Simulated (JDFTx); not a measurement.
# YSb (Fm-3m) in JDFTx: further runs

The runs below take YSb through equation of state, with r2SCAN.

Everything below comes from runs of JDFTx 1.7.0 (patched build). Logs are shortened: lines on timing, memory, paths and dates and some standing lists are left out, and cuts for length are marked. The log counts tension as positive stress, the text compression.

### 1 Starting point

The structure is cubic, space group Fm-3m (No. 225). The conventional cell has a = 6.190 Å, b = 6.190 Å, c = 6.190 Å, α = 90.00°, β = 90.00°, γ = 90.00°. Sb (site symmetry m-3m) has 6 Y at 3.10 Å as nearest neighbours. Y (site symmetry m-3m) is surrounded by 6 Sb at 3.10 Å.

### 2 Equation of state, r2SCAN, 27.87 Å³/atom (volume scaled by 0.94)

YSb.in

```
include YSb.lattice
coords-type Lattice
include YSb.ionpos

ion-species pseudo/Sb.upf
ion-species pseudo/Y.upf
elec-cutoff 40 320
elec-ex-corr mgga-x-r2scan mgga-c-r2scan
kpoint-folding 5 5 5
elec-smearing Fermi 0.0018374661
elec-n-bands 19
electronic-SCF nIterations 100 energyDiffThreshold 1e-09
electronic-minimize nIterations 30 energyDiffThreshold 1e-7
forces-output-coords Cartesian

dump-name run.$VAR
dump End Ecomponents EigStats BandEigs Kpoints Forces Stress
```

YSb.lattice

```
lattice \
    0.0000000000     5.7293075817     5.7293075817 \
    5.7293075817     0.0000000000     5.7293075817 \
    5.7293075817     5.7293075817     0.0000000000
```

YSb.ionpos

```
ion Sb     0.0000000000     0.0000000000     0.0000000000 1
ion Y      0.5000000000     0.5000000000     0.5000000000 1
```

Potentials or basis: SG15-PBE-1.2 with smoothed tails.

Launch:

```sh
jdftx -c 1 -i YSb.in -o YSb.out
```

Output:

```text
*************** JDFTx 1.7.0 (patched build) ***************

Input parsed successfully to the following command list (including defaults):
[... the input with its defaults ...]

---------- Setting up symmetries ----------

Found 48 point-group symmetries of the bravais lattice
Found 48 space-group symmetries with basis
Applied RMS atom displacement 0 bohrs to make symmetries exact.

---------- Initializing the Grid ----------
R =
[            0      5.72931      5.72931  ]
[      5.72931            0      5.72931  ]
[      5.72931      5.72931            0  ]
unit cell volume = 376.129
G =
[  -0.548337   0.548337   0.548337  ]
[   0.548337  -0.548337   0.548337  ]
[   0.548337   0.548337  -0.548337  ]
Minimum fftbox size, Smin = [  68  68  68  ]
Chosen fftbox size, S = [  70  70  70  ]

---------- Initializing tighter grid for wavefunction operations ----------
R =
[            0      5.72931      5.72931  ]
[      5.72931            0      5.72931  ]
[      5.72931      5.72931            0  ]
unit cell volume = 376.129
G =
[  -0.548337   0.548337   0.548337  ]
[   0.548337  -0.548337   0.548337  ]
[   0.548337   0.548337  -0.548337  ]
Minimum fftbox size, Smin = [  48  48  48  ]
Chosen fftbox size, S = [  48  48  48  ]

---------- Exchange Correlation functional ----------
Initialized LibXC exchange functional 'Re-regularized SCAN exchange by Furness et al'
Initialized LibXC correlation functional 'Re-regularized SCAN correlation by Furness et al'

---------- Setting up pseudopotentials ----------
Width of ionic core gaussian charges (only for fluid interactions / plotting) set to 0

Reading pseudopotential file 'pseudo/Sb.upf':
  'Sb' pseudopotential, 'PBE' functional
  Generated using ONCVPSP code by D. R. Hamann
  15 valence electrons, 0 orbitals, 6 projectors, 602 radial grid points, with lMax = 2
  Core radius for overlap checks: 2.77 bohrs.

Reading pseudopotential file 'pseudo/Y.upf':
  'Y' pseudopotential, 'PBE' functional
  Generated using ONCVPSP code by D. R. Hamann
  11 valence electrons, 0 orbitals, 6 projectors, 602 radial grid points, with lMax = 2
  Core radius for overlap checks: 1.98 bohrs.

Initialized 2 species with 2 total atoms.

Folded 1 k-points by 5x5x5 to 125 k-points.

---------- Setting up k-points, bands, fillings ----------
Reduced to 10 k-points under symmetry.
Computing the number of bands and number of electrons
Calculating initial fillings.
nElectrons:  26.000000   nBands: 19   nStates: 10

----- Setting up reduced wavefunction bases (one per k-point) -----
average nbasis = 4547.272 , ideal nbasis = 4544.859

---------- Setting up ewald sum ----------
Optimum gaussian width for ewald sums = 2.602152 bohr.
Real space sum over 1331 unit cells with max indices [  5  5  5  ]
Reciprocal space sum over 2197 terms with max indices [  6  6  6  ]

---------- Allocating electronic variables ----------
Initializing wave functions:  (No orbitals for LCAO)  bandwidth-limited random numbers

Setting the auxilliary hamiltonian equal to the subspace hamiltonian.

-------- Electronic minimization -----------
Will mix electronic and kinetic density at each iteration.
	FillingsUpdate:  mu: +0.994473116  nElectrons: 26.000000
	FillingsUpdate:  mu: -0.100000000  nElectrons: 26.000000
SCF: Cycle:  0   F: -100.205089489590762   dF: -2.877e+01   |Residual|: 4.851e+00   |deigs|: 1.477e+00
	FillingsUpdate:  mu: -0.100000000  nElectrons: 26.000000
SCF: Cycle:  1   F: -103.961708019113757   dF: -3.757e+00   |Residual|: 5.859e+00   |deigs|: 3.164e-01
	FillingsUpdate:  mu: -0.100000000  nElectrons: 26.000000
SCF: Cycle:  2   F: -101.321738435307267   dF: +2.640e+00   |Residual|: 8.767e+00   |deigs|: 2.861e-01
	FillingsUpdate:  mu: +0.509960291  nElectrons: 26.000000
SCF: Cycle:  3   F: -107.622726261583566   dF: -6.301e+00   |Residual|: 1.697e+00   |deigs|: 1.374e+00
	FillingsUpdate:  mu: +0.450687931  nElectrons: 26.000000
SCF: Cycle:  4   F: -108.776634973051287   dF: -1.154e+00   |Residual|: 2.024e+00   |deigs|: 2.908e-01
	FillingsUpdate:  mu: +0.424275996  nElectrons: 26.000000
SCF: Cycle:  5   F: -108.743153252292075   dF: +3.348e-02   |Residual|: 2.318e+00   |deigs|: 1.546e-01
	FillingsUpdate:  mu: +0.460712178  nElectrons: 26.000000
SCF: Cycle:  6   F: -108.828227343152093   dF: -8.507e-02   |Residual|: 1.026e+00   |deigs|: 1.851e-01
	FillingsUpdate:  mu: +0.439495392  nElectrons: 26.000000
SCF: Cycle:  7   F: -108.901935288102166   dF: -7.371e-02   |Residual|: 7.778e-01   |deigs|: 7.972e-02
	FillingsUpdate:  mu: +0.441935209  nElectrons: 26.000000
SCF: Cycle:  8   F: -108.906652393268217   dF: -4.717e-03   |Residual|: 2.710e-01   |deigs|: 1.583e-02
	FillingsUpdate:  mu: +0.439807825  nElectrons: 26.000000
SCF: Cycle:  9   F: -108.906736369023946   dF: -8.398e-05   |Residual|: 7.345e-02   |deigs|: 3.595e-03
	FillingsUpdate:  mu: +0.438034371  nElectrons: 26.000000
SCF: Cycle: 10   F: -108.908043584204037   dF: -1.307e-03   |Residual|: 2.537e-02   |deigs|: 1.171e-02
	FillingsUpdate:  mu: +0.438098026  nElectrons: 26.000000
SCF: Cycle: 11   F: -108.908110563849775   dF: -6.698e-05   |Residual|: 1.062e-02   |deigs|: 2.918e-03
	FillingsUpdate:  mu: +0.438066280  nElectrons: 26.000000
SCF: Cycle: 12   F: -108.908113003107900   dF: -2.439e-06   |Residual|: 5.939e-04   |deigs|: 1.371e-04
	FillingsUpdate:  mu: +0.438010345  nElectrons: 26.000000
SCF: Cycle: 13   F: -108.908113124137401   dF: -1.210e-07   |Residual|: 1.045e-03   |deigs|: 1.387e-04
	FillingsUpdate:  mu: +0.438016977  nElectrons: 26.000000
SCF: Cycle: 14   F: -108.908113287385930   dF: -1.632e-07   |Residual|: 2.951e-04   |deigs|: 1.137e-04
	FillingsUpdate:  mu: +0.438011622  nElectrons: 26.000000
SCF: Cycle: 15   F: -108.908113296815387   dF: -9.429e-09   |Residual|: 9.493e-05   |deigs|: 1.562e-05
	FillingsUpdate:  mu: +0.438010824  nElectrons: 26.000000
SCF: Cycle: 16   F: -108.908113298206075   dF: -1.391e-09   |Residual|: 3.222e-05   |deigs|: 1.027e-06
	FillingsUpdate:  mu: +0.438010800  nElectrons: 26.000000
SCF: Cycle: 17   F: -108.908113298685521   dF: -4.794e-10   |Residual|: 3.102e-05   |deigs|: 2.540e-06
	FillingsUpdate:  mu: +0.438010340  nElectrons: 26.000000
SCF: Cycle: 18   F: -108.908113298852342   dF: -1.668e-10   |Residual|: 1.932e-05   |deigs|: 8.414e-07
SCF: Converged (|Delta E|<1.000000e-09 for 2 iters).

Setting wave functions to eigenvectors of Hamiltonian

# Stress tensor in Cartesian coordinates [Eh/a0^3]:
[ -0.000128818            0            0  ]
[            0 -0.000128818            0  ]
[            0            0 -0.000128818  ]

# Ionic positions in lattice coordinates:
ion Sb   0.000000000000000   0.000000000000000   0.000000000000000 1
ion Y   0.500000000000000   0.500000000000000   0.500000000000000 1

# Forces in Cartesian coordinates:
force Sb   0.000000000000000   0.000000000000000  -0.000000000000000 1
force Y  -0.000000000000000   0.000000000000000  -0.000000000000000 1

# Energy components:
   Eewald =      -84.9131462176454761
       EH =       20.4012495252169366
     Eloc =      -62.8839480945408695
      Enl =      -12.0355243730222270
      Exc =      -12.8242109196336962
       KE =       43.3475916892053377
-------------------------------------
     Etot =     -108.9079883904199733
       TS =        0.0001249084323625
-------------------------------------
        F =     -108.9081132988523422

IonicMinimize: Iter:   0  F: -108.908113298852342  |grad|_K:       -nan
IonicMinimize: None of the convergence criteria satisfied after 0 iterations.

Dumping 'run.eigStats' ...
	eMin: -1.194695 at state 0 ( [ +0.000000 +0.000000 +0.000000 ] spin 0 )
	HOMO: +0.437997 at state 7 ( [ +0.000000 +0.400000 +0.400000 ] spin 0 )
	mu  : +0.438010
	LUMO: +0.466682 at state 0 ( [ +0.000000 +0.000000 +0.000000 ] spin 0 )
	eMax: +0.750473 at state 3 ( [ +0.000000 +0.200000 +0.200000 ] spin 0 )
	HOMO-LUMO gap: +0.028686
	Optical gap  : +0.043218 at state 3 ( [ +0.000000 +0.200000 +0.200000 ] spin 0 )
Done!
[note: the HOMO, LUMO and gaps printed at the end count levels as full or empty at half filling, so they show a gap where a level is partly filled]
```

Wall time 89 s (1 thread of Intel Xeon 6975P-C (Granite Rapids), shared host); peak memory 0.24 GiB.

Results:

* Free energy: -2963.5407 eV
* Pressure: 3.8 GPa
* Band gap on the k mesh: none (metal or under the smearing width)

Caveat: the k mesh is coarse; the potentials were made for another functional, which shifts forces and pressure.

### 3 Equation of state, r2SCAN, 28.46 Å³/atom (volume scaled by 0.96)

YSb.in is that of step 2.

YSb.lattice

```
lattice \
    0.0000000000     5.7696561475     5.7696561475 \
    5.7696561475     0.0000000000     5.7696561475 \
    5.7696561475     5.7696561475     0.0000000000
```

YSb.ionpos is that of step 2.

Potentials or basis: SG15-PBE-1.2 with smoothed tails.

Launch:

```sh
jdftx -c 1 -i YSb.in -o YSb.out
```

Wall time 87 s (1 thread of Intel Xeon 6975P-C (Granite Rapids), shared host); peak memory 0.25 GiB.

Results (log left out):

- Free energy: -2963.5628 eV
- Pressure: 2.1 GPa
- Band gap on the k mesh: none (metal or under the smearing width)

Caveat: the k mesh is coarse; the potentials were made for another functional, which shifts forces and pressure.

### 4 Equation of state, r2SCAN, 29.05 Å³/atom (volume scaled by 0.98)

YSb.in is that of step 3.

YSb.lattice

```
lattice \
    0.0000000000     5.8094481370     5.8094481370 \
    5.8094481370     0.0000000000     5.8094481370 \
    5.8094481370     5.8094481370     0.0000000000
```

YSb.ionpos is that of step 3.

Launch:

```sh
jdftx -c 1 -i YSb.in -o YSb.out
```

Run time: 83 s. Hardware: 1 thread of Intel Xeon 6975P-C (Granite Rapids), shared host; peak memory 0.25 GiB.

The run converged. Its results:

| Property | Result |
| --- | --- |
| Free energy | -2963.5732 eV |
| Pressure | 0.6 GPa |
| Band gap on the k mesh | none (metal or under the smearing width) |

Caveat: the k mesh is coarse; the potentials were made for another functional, which shifts forces and pressure.

### 5 Equation of state, r2SCAN, 29.65 Å³/atom

YSb.in is that of step 4.

YSb.lattice

```
lattice \
    0.0000000000     5.8487023557     5.8487023557 \
    5.8487023557     0.0000000000     5.8487023557 \
    5.8487023557     5.8487023557     0.0000000000
```

YSb.ionpos is that of step 4.

Launch:

```sh
jdftx -c 1 -i YSb.in -o YSb.out
```

It took 85 s on 1 thread of Intel Xeon 6975P-C (Granite Rapids), shared host; peak memory 0.25 GiB.

It converged, with:

| Item | Value |
| --- | --- |
| Free energy | -2963.5730 eV |
| Pressure | -0.7 GPa |
| Band gap on the k mesh | none (metal or under the smearing width) |

Caveat: the k mesh is coarse; the potentials were made for another functional, which shifts forces and pressure.

### 6 Equation of state, r2SCAN, 30.24 Å³/atom (volume scaled by 1.02)

YSb.in is that of step 5.

YSb.lattice

```
lattice \
    0.0000000000     5.8874366127     5.8874366127 \
    5.8874366127     0.0000000000     5.8874366127 \
    5.8874366127     5.8874366127     0.0000000000
```

YSb.ionpos is that of step 5.

Potentials or basis: SG15-PBE-1.2 with smoothed tails.

Launch:

```sh
jdftx -c 1 -i YSb.in -o YSb.out
```

Run time: 85 s. Hardware: 1 thread of Intel Xeon 6975P-C (Granite Rapids), shared host; peak memory 0.25 GiB.

Results (log left out):

- Free energy: -2963.5633 eV
- Pressure: -1.9 GPa
- Band gap on the k mesh: none (metal or under the smearing width)

Caveat: the k mesh is coarse; the potentials were made for another functional, which shifts forces and pressure.

### 7 Equation of state, r2SCAN, 30.83 Å³/atom (volume scaled by 1.04)

YSb.in is that of step 6.

YSb.lattice

```
lattice \
    0.0000000000     5.9256677918     5.9256677918 \
    5.9256677918     0.0000000000     5.9256677918 \
    5.9256677918     5.9256677918     0.0000000000
```

YSb.ionpos is that of step 6.

Launch:

```sh
jdftx -c 1 -i YSb.in -o YSb.out
```

It took 84 s on 1 thread of Intel Xeon 6975P-C (Granite Rapids), shared host; peak memory 0.25 GiB.

It converged, with:

* Free energy: -2963.5450 eV
* Pressure: -3.0 GPa
* Band gap on the k mesh: none (metal or under the smearing width)

Caveat: the k mesh is coarse; the potentials were made for another functional, which shifts forces and pressure.

### 8 Equation of state, r2SCAN, 31.43 Å³/atom (volume scaled by 1.06)

YSb.in is that of step 7.

YSb.lattice

```
lattice \
    0.0000000000     5.9634119164     5.9634119164 \
    5.9634119164     0.0000000000     5.9634119164 \
    5.9634119164     5.9634119164     0.0000000000
```

YSb.ionpos is that of step 7.

Launch:

```sh
jdftx -c 1 -i YSb.in -o YSb.out
```

It took 2.5 min on 1 thread of Intel Xeon 6975P-C (Granite Rapids), shared host; peak memory 0.25 GiB.

It converged, with:

| Item | Value |
| --- | --- |
| Free energy | -2963.5189 eV |
| Pressure | -4.0 GPa |
| Band gap on the k mesh | none (metal or under the smearing width) |

Caveat: the k mesh is coarse; the potentials were made for another functional, which shifts forces and pressure.

### 9 Equation of state, r2SCAN

Potentials or basis: SG15-PBE-1.2 with smoothed tails.

This step only gathers the single runs of the series.

Results:

```yaml
Equilibrium_volume: 29.34 Å³/atom
Bulk_modulus: 67 GPa
Pressure_derivative_of_the_bulk_modulus: 4.0
```

Energy against volume, from the lowest point:
| volume (Å³/atom) | energy (meV/atom) |
| --- | --- |
| 27.868 | 16.21 |
| 28.461 | 5.19 |
| 29.054 | 0.00 |
| 29.647 | 0.09 |
| 30.240 | 4.93 |
| 30.833 | 14.09 |
| 31.426 | 27.15 |

Caveat: the k mesh is coarse; the potentials were made for another functional, which shifts forces and pressure.
